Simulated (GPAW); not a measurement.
# RuN (F-43m) in GPAW: convergence with plane-wave cutoff (eV)

Aim: find how far plane-wave cutoff (eV) must go before the results for RuN settle, at LDA. This setting moves, with any that are tied to it; all else stays.

All numbers are computed with GPAW 26.7.0; they aren't measurements. Logs are shortened: lines on timing, memory, paths and dates and some standing lists are left out, and cuts for length are marked. The log counts tension as positive stress, the text compression.

## 1. The structure

The structure is cubic, space group F-43m (No. 216). The conventional cell has a = 4.564 Å, b = 4.564 Å, c = 4.564 Å, α = 90.00°, β = 90.00°, γ = 90.00°. Ru (site symmetry -43m) has 4 N at 1.98 Å as nearest neighbours. N (site symmetry -43m) is surrounded by 4 Ru at 1.98 Å.

The cell comes from a database or a generator and needn't be the stable form of this composition.

## 2. With plane-wave cutoff (eV) 300

Input file run.py:

```python
from ase.dft.bandgap import bandgap
from ase.io import read, write
from ase.units import GPa
from gpaw import GPAW, PW

atoms = read('RuN.xyz')

calc = GPAW(mode=PW(300),
            xc='LDA',
            kpts={'size': (10, 10, 10), 'gamma': True},
            occupations={'name': 'fermi-dirac', 'width': 0.05},
            nbands=21,
            convergence={'density': 1e-05, 'energy': 1e-05},
            maxiter=100,
            txt='gpaw.txt')
atoms.calc = calc
energy = atoms.get_potential_energy()
forces = atoms.get_forces()
stress = atoms.get_stress()
calc.write('gs.gpw')
write('result.traj', atoms)
print(f'Energy: {energy:.6f} eV')
print('Forces (eV/A):')
print(forces.round(4))
print('Stress (GPa):', (stress / GPa).round(3))
print('Fermi level:', round(calc.get_fermi_level(), 4), 'eV')
print(f'Gap: {bandgap(calc)[0]:.4f} eV, direct: {bandgap(calc, direct=True)[0]:.4f} eV')
```

Input file RuN.xyz:

```xyz
2
Lattice="0.0000000000 2.2821370000 2.2821370000 2.2821370000 0.0000000000 2.2821370000 2.2821370000 2.2821370000 0.0000000000" Properties=species:S:1:pos:R:3 pbc="T T T"
Ru     0.0000000000      0.0000000000      0.0000000000
N      1.1410685000      1.1410685000      1.1410685000
```

Potentials or basis: the program's PAW data sets (release 1.2.1) made for this functional, pw.

On the command line:

```
$ OMP_NUM_THREADS=1 python run.py
```

gpaw.txt:

```text
__  _  _
 | _ |_)|_||  |
 |__||  | ||/\| - 26.7.0

Input parameters:
  mode=PW(ecut=300.0),
  convergence={'density': 1e-05, 'energy': 1e-05},
  kpts=MonkhorstPack(size=(10, 10, 10), gamma=True),
  maxiter=100,
  nbands=21,
  occupations=Occupations(name='fermi-dirac', width=0.05),
  xc=XC(name='LDA')

Diagonalizing LCAO Hamiltonian
Converting LCAO to pw mode

           N
       Ru

Atoms  # Å, Bohr magnetons
|   | symbol |        x |        y |        z |    initial magnetic moments |
|---|--------|----------|----------|----------|-----------------------------|
| 0 |     Ru | 0.000000 | 0.000000 | 0.000000 | ( 0.0000,  0.0000,  0.0000) |
| 1 |      N | 1.141069 | 1.141069 | 1.141069 | ( 0.0000,  0.0000,  0.0000) |

Unit cell  # Å
| periodic |        x |        y |        z |  lengths |    angles |
|----------|----------|----------|----------|----------|-----------|
|      yes | 0.000000 | 2.282137 | 2.282137 | 3.227429 | 60.000000 |
|      yes | 2.282137 | 0.000000 | 2.282137 | 3.227429 | 60.000000 |
|      yes | 2.282137 | 2.282137 | 0.000000 | 3.227429 | 60.000000 |

Number of symmetries: 24
Symmetry operations  # r_c * U_cc + t_c -> r_c
|    | kind |            matrix            |
|----|------|------------------------------|
|  0 |  E   |  1, 0, 0,  0, 1, 0,  0, 0, 1 |
|  1 |  σ   |  1, 0, 0,  0, 0, 1,  0, 1, 0 |
|  2 |  σ   |  1, 0,-1,  0, 1,-1,  0, 0,-1 |
|  3 |  C3  |  1, 0,-1,  0, 0,-1,  0, 1,-1 |
|  4 |  C3  |  1,-1, 0,  0,-1, 1,  0,-1, 0 |
|  5 |  σ   |  1,-1, 0,  0,-1, 0,  0,-1, 1 |
|  6 |  σ   |  0, 1, 0,  1, 0, 0,  0, 0, 1 |
|  7 |  C3  |  0, 1, 0,  0, 0, 1,  1, 0, 0 |
|  8 |  C2  |  0, 1,-1,  1, 0,-1,  0, 0,-1 |
|  9 |  S4  |  0, 1,-1,  0, 0,-1,  1, 0,-1 |
| 10 |  C3  |  0, 0, 1,  1, 0, 0,  0, 1, 0 |
| 11 |  σ   |  0, 0, 1,  0, 1, 0,  1, 0, 0 |
| 12 |  S4  |  0, 0,-1,  1, 0,-1,  0, 1,-1 |
| 13 |  C3  |  0, 0,-1,  0, 1,-1,  1, 0,-1 |
| 14 |  S4  |  0,-1, 1,  1,-1, 0,  0,-1, 0 |
| 15 |  C2  |  0,-1, 1,  0,-1, 0,  1,-1, 0 |
| 16 |  C3  |  0,-1, 0,  1,-1, 0,  0,-1, 1 |
| 17 |  S4  |  0,-1, 0,  0,-1, 1,  1,-1, 0 |
[... 113 lines left out ...]
  Maximum mixing coefficient: 0.75
  Old densities: 10
  SVD Regularization: 0.005
  Good broyden scale: 1.0
  Trust region scale: 1.0
  Backstep threshold: 4.0
  History deletion threshold: 6.0
  Fourier metric: weight=20.0, sigma=0.015

occupation numbers:
  Fermi-Dirac:
    width: 0.0500  # eV

poisson solver:
  ecut: 2400.0  # eV

xc functional:
  name: None

convergence criteria:
- Maximum integral of absolute [dens]ity change: 1e-05 electrons / valence electron
- Maximum [total energy] change in last 3 cyles: 1e-05 eV / valence electron
- Maximum integral of absolute [eigenst]ate change: 4e-08 eV^2 / valence electron
maximum number of iterations: 100

SCF iterations
|iter     | |      energy | eigst |  dens |
|---------|-|-------------|-------|-------|
|iter:   1| |  -15.399792 | +0.03 |       |
|iter:   2| |  -15.060901 | -2.52 | -1.05 |
|iter:   3| |  -14.290920 | -1.96 | -1.10 |
|iter:   4| |  -14.230863 | -2.63 | -1.64 |
|iter:   5| |  -14.208406 | -3.41 | -1.86 |
|iter:   6| |  -14.208038 | -5.19 | -2.76 |
|iter:   7| |  -14.208039 | -6.46 | -3.28 |
|iter:   8| |  -14.208036c| -7.71c| -4.00 |
|iter:   9| |  -14.208036c| -8.83c| -4.93 |
|iter:  10| |  -14.208036c| -9.26c| -5.31c|

Converged in 10 steps
Energy contributions relative to reference atoms: (reference = -124594.289399)

Energy contributions:
  Kinetic:         -12.590624
  Coulomb:          11.444445
  Zero:             -0.046106
  External:          0.000000
  Xc:              -13.009483
  Entropy:          -0.012536
  Spinorbit:         0.000000
  ----------------------------
  Free energy:     -14.214304
  Extrapolated:    -14.208036

dipole moment: (-17.416069, -17.416069, -17.416069)  # |e|*Ang

Fermi level: 10.072
Eigenvalues  # (at kpt = [0.000, 0.000, 0.000])
| band index |      eig [eV] | occ [0-2] |
|------------|---------------|-----------|
|          0 |       -62.940 |     2.000 |
|        ... |               |           |
|          2 |       -33.012 |     2.000 |
|          3 |       -33.012 |     2.000 |
|          4 |        -7.629 |     2.000 |
|          5 |         3.071 |     2.000 |
|          6 |         3.071 |     2.000 |
|          7 |         3.071 |     2.000 |
[... 8 lines left out ...]
|         16 |        24.527 |     0.000 |
|         17 |        27.954 |     0.000 |
|        ... |               |           |
|         20 |        31.325 |     0.000 |

No gap
No difference between direct/indirect transitions

Forces  # eV/Ang
|       x |        y |        z |
|---------|----------|----------|
| 0.00000 |  0.00000 | -0.00000 |  # Ru   0
| 0.00000 | -0.00000 | -0.00000 |  # N    1

Stress tensor  # eV/Ang^3
|        x |        y |        z |
|----------|----------|----------|
| 0.536855 | 0.000000 | 0.000000 |
| 0.000000 | 0.536855 | 0.000000 |
| 0.000000 | 0.000000 | 0.536855 |

# Writing to gs.gpw (mode='')
```

Run time: 8.6 s. Hardware: 1 thread of Arm Neoverse V1, shared host; peak memory 0.13 GiB.

What came out:

```
Free energy            : -14.2143 eV
Pressure               : -86.0 GPa
Band gap on the k mesh : none (metal or under the smearing width)
```

## 3. With plane-wave cutoff (eV) 350

run.py: that of step 2 with these lines changed.

```diff
@@ -7,3 +7,3 @@
 
-calc = GPAW(mode=PW(300),
+calc = GPAW(mode=PW(350),
             xc='LDA',
```

RuN.xyz is that of step 2.

Potentials or basis: the program's PAW data sets (release 1.2.1) made for this functional, pw.

On the command line:

```
$ OMP_NUM_THREADS=1 python run.py
```

Wall time 9 s (1 thread of Arm Neoverse V1, shared host); peak memory 0.13 GiB.

What came out:

```yaml
Free_energy: -16.4041 eV
Pressure: -71.8 GPa
Band_gap_on_the_k_mesh: none (metal or under the smearing width)
```

## 4. With plane-wave cutoff (eV) 400

run.py: that of step 3 with these lines changed.

```diff
@@ -7,3 +7,3 @@
 
-calc = GPAW(mode=PW(350),
+calc = GPAW(mode=PW(400),
             xc='LDA',
```

RuN.xyz is that of step 3.

On the command line:

```
$ OMP_NUM_THREADS=1 python run.py
```

It took 10 s on 1 thread of Arm Neoverse V1, shared host; peak memory 0.13 GiB.

Results:

```
Free energy            : -17.8308 eV
Pressure               : -57.2 GPa
Band gap on the k mesh : none (metal or under the smearing width)
```

## 5. With plane-wave cutoff (eV) 500

run.py: that of step 4 with these lines changed.

```diff
@@ -7,3 +7,3 @@
 
-calc = GPAW(mode=PW(400),
+calc = GPAW(mode=PW(500),
             xc='LDA',
```

RuN.xyz is that of step 4.

On the command line:

```
$ OMP_NUM_THREADS=1 python run.py
```

Run time: 17 s. Hardware: 1 thread of Arm Neoverse V1, shared host; peak memory 0.14 GiB.

Results:

```
Free energy            : -19.2307 eV
Pressure               : -35.4 GPa
Band gap on the k mesh : none (metal or under the smearing width)
```

## 6. With plane-wave cutoff (eV) 600

run.py: that of step 5 with these lines changed.

```diff
@@ -7,3 +7,3 @@
 
-calc = GPAW(mode=PW(500),
+calc = GPAW(mode=PW(600),
             xc='LDA',
```

RuN.xyz is that of step 5.

Potentials or basis: the program's PAW data sets (release 1.2.1) made for this functional, pw.

On the command line:

```
$ OMP_NUM_THREADS=1 python run.py
```

Run time: 15 s. Hardware: 1 thread of Arm Neoverse V1, shared host; peak memory 0.15 GiB.

The run converged. Its results:

- Free energy: -19.6870 eV
- Pressure: -25.1 GPa
- Band gap on the k mesh: none (metal or under the smearing width)

## 7. With plane-wave cutoff (eV) 700

run.py: that of step 6 with these lines changed.

```diff
@@ -7,3 +7,3 @@
 
-calc = GPAW(mode=PW(600),
+calc = GPAW(mode=PW(700),
             xc='LDA',
```

RuN.xyz is that of step 6.

On the command line:

```
$ OMP_NUM_THREADS=1 python run.py
```

Run time: 16 s. Hardware: 1 thread of Arm Neoverse V1, shared host; peak memory 0.16 GiB.

The run converged. Its results:

```yaml
Free_energy: -19.8272 eV
Pressure: -20.9 GPa
Band_gap_on_the_k_mesh: none (metal or under the smearing width)
```

## 8. With plane-wave cutoff (eV) 800

run.py: that of step 7 with these lines changed.

```diff
@@ -7,3 +7,3 @@
 
-calc = GPAW(mode=PW(700),
+calc = GPAW(mode=PW(800),
             xc='LDA',
```

RuN.xyz is that of step 7.

On the command line:

```
$ OMP_NUM_THREADS=1 python run.py
```

It took 32 s on 1 thread of Arm Neoverse V1, shared host; peak memory 0.18 GiB.

It converged, with:

- Free energy: -19.8636 eV
- Pressure: -19.4 GPa
- Band gap on the k mesh: none (metal or under the smearing width)

## 9. With plane-wave cutoff (eV) 1000

run.py: that of step 8 with these lines changed.

```diff
@@ -7,3 +7,3 @@
 
-calc = GPAW(mode=PW(800),
+calc = GPAW(mode=PW(1000),
             xc='LDA',
```

RuN.xyz is that of step 8.

Potentials or basis: the program's PAW data sets (release 1.2.1) made for this functional, pw.

On the command line:

```
$ OMP_NUM_THREADS=1 python run.py
```

It took 33 s on 1 thread of Arm Neoverse V1, shared host; peak memory 0.19 GiB.

The run converged. Its results:

| Quantity | Value |
| --- | --- |
| Free energy | -19.8740 eV |
| Pressure | -18.8 GPa |
| Band gap on the k mesh | none (metal or under the smearing width) |

## 10. With plane-wave cutoff (eV) 1200

run.py: that of step 9 with these lines changed.

```diff
@@ -7,3 +7,3 @@
 
-calc = GPAW(mode=PW(1000),
+calc = GPAW(mode=PW(1200),
             xc='LDA',
```

RuN.xyz is that of step 9.

On the command line:

```
$ OMP_NUM_THREADS=1 python run.py
```

It took 47 s on 1 thread of Arm Neoverse V1, shared host; peak memory 0.21 GiB.

It converged, with:

```
Free energy            : -19.8754 eV
Pressure               : -18.8 GPa
Band gap on the k mesh : none (metal or under the smearing width)
```

## 11. Result

| plane-wave cutoff (eV) | energy less the tightest run, at zero smearing (meV/atom) | pressure (GPa) | SCF cycles | CPU time (s) | peak memory (GiB) |
| --- | --- | --- | --- | --- | --- |
| 300 | 2830.36 | -86.01 | 10 | 8.6 | 0.13 |
| 350 | 1735.39 | -71.79 | 10 | 9 | 0.13 |
| 400 | 1022.20 | -57.19 | 10 | 10 | 0.13 |
| 500 | 322.34 | -35.41 | 10 | 17 | 0.14 |
| 600 | 94.20 | -25.14 | 10 | 15 | 0.15 |
| 700 | 24.09 | -20.88 | 10 | 16 | 0.16 |
| 800 | 5.90 | -19.39 | 10 | 32 | 0.18 |
| 1000 | 0.70 | -18.84 | 10 | 33 | 0.19 |
| 1200 | 0.00 | -18.83 | 10 | 47 | 0.21 |

Against the tightest run, the energy stays within 1 meV/atom from 1000 on; the pressure stays within 0.1 GPa from 1000 on. The tightest run that finished is the yardstick and may itself not be fully converged.

Caveats: so large a pressure means that the cell lies far from this level's equilibrium, or that cutoff or potentials fall short.
